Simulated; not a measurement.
# Nb: the effect of functional

Crystal: Nb.

```
Nb
1.0
     0.00000    2.08642    2.08642
     2.08642    0.00000    2.08642
     2.08642    2.08642    0.00000
Nb
1
Direct
  0.00000 0.00000 0.00000
```

This isn't the form of Nb at room conditions, which is bcc.

The cell isn't the ideal one: volume scaled by 0.96.

Alike in all runs:

- Program: an electronic-structure code
- Task: single point
- Potentials or basis: all-electron LAPW, scalar-relativistic
- Cutoff: 206 eV (chosen from the basis error)
- Basis error allowed: 0.001 eV/atom
- k mesh: 11 × 11 × 11
- Occupations: fermi-dirac, width 0.05 eV
- Spin: no spin polarisation

```tsv
functional	pressure (GPa)
LDA	?
PBEsol	-0.8
r2SCAN	4.4
```

Task: What does the run with functional LDA give?

Result: Pressure -4.7 GPa.

Wall times: LDA single point, 3.9 s; PBEsol single point, 4 s; r2SCAN single point, 5.3 s. They ran on one thread of Arm Neoverse V1. Each time covers all that its run computed. The hosts were shared, and the program was a development build.
